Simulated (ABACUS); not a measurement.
Here is an ABACUS 3.10.1 calculation.

Contents of INPUT:

```
INPUT_PARAMETERS
suffix              MgTe
calculation         nscf
basis_type          pw
pseudo_dir          ./
symmetry            -1
dft_functional      pbesol
ecutwfc             84.0
pseudo_rcut         7
nspin               1
nbands              38
ks_solver           dav
smearing_method     fd
smearing_sigma      0.00367493
scf_thr             1e-08
scf_nmax            100
mixing_type         broyden
mixing_beta         0.7
init_chg            file
pw_diag_thr         1e-07
out_band            1
kpar                4
```

File STRU:

```
ATOMIC_SPECIES
Te 127.6000 Te.upf
Mg 24.3050 Mg.upf

LATTICE_CONSTANT
1.8897261246

LATTICE_VECTORS
4.5200000000 0.0000000000 0.0000000000
-2.2600000000 3.9144348251 0.0000000000
0.0000000000 0.0000000000 7.3300000000

ATOMIC_POSITIONS
Direct

Te
0.0
2
0.6666666667 0.3333333333 0.8850000000 1 1 1
0.3333333333 0.6666666667 0.3850000000 1 1 1

Mg
0.0
2
0.6666666667 0.3333333333 0.5000000000 1 1 1
0.3333333333 0.6666666667 0.0000000000 1 1 1
```

KPT

```
K_POINTS
12
Line
0.00000000 0.00000000 0.00000000 10 // G
0.50000000 0.00000000 0.00000000 10 // M
0.33333333 0.33333333 0.00000000 10 // K
0.00000000 0.00000000 0.00000000 10 // G
0.00000000 0.00000000 0.50000000 10 // A
0.50000000 0.00000000 0.50000000 10 // L
0.33333333 0.33333333 0.50000000 10 // H
0.00000000 0.00000000 0.50000000 1 // A
0.50000000 0.00000000 0.50000000 10 // L
0.50000000 0.00000000 0.00000000 1 // M
0.33333333 0.33333333 0.00000000 10 // K
0.33333333 0.33333333 0.50000000 1 // H
```

Potentials or basis: PseudoDojo NC SR 0.4.1 PBEsol standard, plane waves.

Command:

```bash
$ OMP_NUM_THREADS=1 mpirun -np 4 abacus > log
```

(1) What does it give for the band gap along the path?

Answers

(1) 2.42 eV, direct.

Caveat: the density is read from an earlier self-consistent run, whose mesh may be coarse; spin-orbit coupling is left out, which moves the levels of the heavy elements.

Timing: the ABACUS run behind this (4 atoms in its input, one SCF iteration) took 1.9 min (wall time) on 4 MPI ranks of AMD EPYC 7571. The host was shared with other jobs, which can slow a run.
